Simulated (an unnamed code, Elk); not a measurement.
LuN: eigenvalues along the path

```xyz
2
Lattice="0.0000 2.3830 2.3830 2.3830 0.0000 2.3830 2.3830 2.3830 0.0000" Properties=species:S:1:pos:R:3 pbc="T T T"
Lu    0.0000    0.0000    0.0000
N     2.3830    2.3830    2.3830
```

Atoms are numbered in the order listed.

The cell is COD entry 9008670, as deposited and not checked against the literature; nothing was relaxed.

Spin–orbit coupling is left out, though it moves levels of the heavy atoms by tenths of an eV or more.

The calculation used Elk 11.2.3 with local patches, DFT, PBE, all-electron APW+lo, Dirac cores, scalar-relativistic bands.

Settings: a Γ-centred 10×10×10 k mesh, Fermi–Dirac smearing of 0.0272 eV, R·Kmax = 8 on the mean sphere radius, lmax = 10, no spin polarisation; the unnamed code's LAPW agrees with Elk's plain run of this crystal in finding no gap (where the two part, Elk's levels and gaps are left out).

Path points, in fractions of the reciprocal vectors: Γ (0.000, 0.000, 0.000), X (0.500, 0.000, 0.500), U (0.625, 0.250, 0.625), K (0.375, 0.375, 0.750), L (0.500, 0.500, 0.500), W (0.500, 0.250, 0.750). Levels in eV from the Fermi level; bands 5 to 21, counted from the lowest band of the run. The gap is zero.

```
# k(1/Å) point b5 b6 b7 b8 b9 b10 b11 b12 b13 b14 b15 b16 b17 b18 b19 b20 b21
0.000 Γ -13.99 -3.60 -3.60 -3.60 -3.42 -3.24 -3.24 -3.24 0.04 0.04 0.04 3.24 3.24 3.24 3.37 5.51 5.51
0.188 - -13.87 -3.63 -3.59 -3.59 -3.41 -3.24 -3.24 -3.24 -0.67 -0.10 -0.10 2.98 3.62 3.62 3.75 5.59 6.21
0.377 - -13.56 -3.72 -3.57 -3.57 -3.40 -3.26 -3.26 -3.26 -1.81 -0.38 -0.38 2.36 4.29 4.55 4.55 5.83 7.89
0.565 - -13.21 -3.83 -3.54 -3.54 -3.38 -3.28 -3.28 -3.28 -2.60 -0.59 -0.59 1.62 4.88 5.76 5.76 6.19 9.63
0.753 - -13.01 -3.77 -3.52 -3.52 -3.35 -3.30 -3.29 -3.29 -2.96 -0.69 -0.69 0.94 5.61 6.64 7.01 7.01 10.74
0.942 - -12.99 -3.51 -3.51 -3.43 -3.32 -3.32 -3.29 -3.29 -3.03 -0.68 -0.68 0.41 6.42 7.08 8.04 8.04 10.95
1.130 - -13.07 -3.51 -3.51 -3.33 -3.30 -3.30 -3.29 -3.29 -2.64 -0.64 -0.64 0.07 7.21 7.41 8.64 8.64 10.57
1.318 X -13.11 -3.51 -3.51 -3.34 -3.30 -3.29 -3.29 -3.29 -2.38 -0.62 -0.62 -0.04 7.54 7.59 8.82 8.82 10.31
1.474 - -13.05 -3.52 -3.51 -3.34 -3.30 -3.29 -3.29 -3.29 -2.38 -1.18 -0.77 0.53 7.82 7.82 8.36 8.70 10.25
1.629 - -12.90 -3.56 -3.49 -3.34 -3.30 -3.29 -3.28 -3.28 -2.39 -1.97 -1.14 1.41 7.54 8.34 8.35 8.56 10.17
1.784 U -12.69 -3.65 -3.46 -3.33 -3.32 -3.29 -3.28 -3.27 -2.69 -2.38 -1.59 2.49 6.72 7.79 8.56 9.57 10.52
1.946 - -12.62 -3.72 -3.44 -3.34 -3.32 -3.29 -3.29 -3.26 -2.85 -2.35 -1.80 3.04 5.98 8.00 8.47 9.58 11.17
2.107 - -12.57 -3.78 -3.41 -3.37 -3.31 -3.29 -3.29 -3.25 -2.92 -2.29 -2.02 3.90 4.92 8.30 8.40 9.44 11.89
2.269 - -12.57 -3.78 -3.41 -3.37 -3.31 -3.29 -3.29 -3.25 -2.92 -2.29 -2.02 3.90 4.92 8.30 8.40 9.44 11.89
2.430 - -12.62 -3.72 -3.44 -3.34 -3.32 -3.29 -3.29 -3.26 -2.85 -2.35 -1.80 3.04 5.98 8.00 8.47 9.58 11.17
2.592 K -12.69 -3.65 -3.46 -3.33 -3.32 -3.29 -3.28 -3.27 -2.69 -2.38 -1.59 2.49 6.72 7.79 8.56 9.57 10.52
2.767 - -12.47 -3.94 -3.42 -3.34 -3.33 -3.30 -3.27 -3.27 -3.14 -2.31 -2.05 3.91 5.87 7.02 8.14 10.68 11.48
2.941 - -12.37 -4.28 -3.40 -3.39 -3.32 -3.32 -3.32 -3.26 -3.16 -2.31 -2.14 5.12 5.34 6.20 7.52 11.26 11.56
3.116 - -12.47 -4.34 -3.44 -3.42 -3.34 -3.33 -3.31 -3.25 -3.06 -2.30 -1.85 4.49 5.39 6.09 7.06 9.77 10.93
3.291 - -12.77 -4.14 -3.49 -3.48 -3.36 -3.32 -3.29 -3.25 -2.82 -2.02 -1.45 3.97 4.67 5.72 6.51 8.50 9.87
3.466 - -13.18 -3.87 -3.54 -3.54 -3.39 -3.30 -3.27 -3.25 -2.28 -1.51 -0.96 3.59 4.06 5.01 5.47 7.47 8.49
3.640 - -13.59 -3.70 -3.57 -3.57 -3.40 -3.27 -3.26 -3.24 -1.43 -0.86 -0.48 3.36 3.61 4.14 4.64 6.43 7.09
3.815 - -13.88 -3.62 -3.59 -3.59 -3.41 -3.25 -3.24 -3.24 -0.47 -0.24 -0.10 3.26 3.33 3.50 3.82 5.72 5.96
3.990 Γ -13.99 -3.60 -3.60 -3.60 -3.42 -3.24 -3.24 -3.24 0.04 0.04 0.04 3.24 3.24 3.24 3.37 5.51 5.51
4.180 - -13.86 -3.63 -3.59 -3.59 -3.41 -3.25 -3.25 -3.24 -0.51 -0.23 -0.23 3.27 3.44 3.44 3.92 5.90 5.90
4.371 - -13.51 -3.73 -3.57 -3.57 -3.40 -3.27 -3.27 -3.24 -1.57 -0.85 -0.85 3.40 3.98 3.98 5.05 6.90 6.90
4.561 - -13.02 -3.98 -3.52 -3.52 -3.38 -3.29 -3.29 -3.24 -2.51 -1.52 -1.52 3.75 4.78 4.78 6.21 8.18 8.18
4.751 - -12.51 -4.48 -3.45 -3.45 -3.36 -3.32 -3.32 -3.24 -3.03 -2.11 -2.11 4.37 5.72 5.72 7.03 9.52 9.52
4.941 - -12.11 -5.00 -3.36 -3.36 -3.35 -3.31 -3.31 -3.23 -3.20 -2.54 -2.54 5.25 6.57 6.57 7.13 10.70 10.70
5.132 L -11.96 -5.21 -3.35 -3.35 -3.35 -3.26 -3.26 -3.24 -3.23 -2.72 -2.72 5.99 6.68 6.94 6.94 11.31 11.31
5.287 - -12.01 -5.09 -3.35 -3.35 -3.35 -3.27 -3.27 -3.25 -3.24 -2.67 -2.64 5.89 5.95 6.96 7.73 11.23 11.23
5.443 - -12.14 -4.76 -3.36 -3.34 -3.34 -3.31 -3.29 -3.27 -3.25 -2.55 -2.45 5.26 5.56 7.15 8.48 10.94 11.21
5.598 - -12.32 -4.30 -3.37 -3.37 -3.33 -3.29 -3.28 -3.28 -3.25 -2.41 -2.23 4.76 5.08 7.54 8.72 10.38 11.71
5.753 - -12.49 -3.90 -3.39 -3.38 -3.31 -3.29 -3.29 -3.25 -3.10 -2.31 -2.08 4.44 4.62 8.07 8.52 9.72 12.03
5.909 - -12.61 -3.73 -3.39 -3.39 -3.31 -3.30 -3.29 -3.25 -2.73 -2.25 -2.08 4.28 4.33 8.27 8.60 9.19 11.99
6.064 W -12.66 -3.69 -3.39 -3.39 -3.30 -3.30 -3.29 -3.25 -2.42 -2.23 -2.23 4.23 4.23 8.16 8.84 8.99 11.98
6.229 - -12.73 -3.65 -3.44 -3.36 -3.30 -3.30 -3.29 -3.26 -2.35 -2.21 -1.99 2.89 5.63 8.02 8.84 9.11 11.34
6.394 - -12.89 -3.57 -3.48 -3.34 -3.30 -3.29 -3.29 -3.27 -2.39 -1.63 -1.62 1.67 6.99 7.79 8.83 9.00 10.35
6.558 - -13.05 -3.53 -3.50 -3.34 -3.30 -3.29 -3.29 -3.29 -2.38 -1.10 -0.94 0.62 7.62 8.06 8.18 8.82 10.25
6.723 X -13.11 -3.51 -3.51 -3.34 -3.30 -3.29 -3.29 -3.29 -2.38 -0.62 -0.62 -0.04 7.54 7.59 8.82 8.82 10.31
```

Wall-clock with 2 atoms in the input: unnamed code, 16 s, on one thread (processor not recorded). Time covers all that its run computed. The unnamed code was a development build.
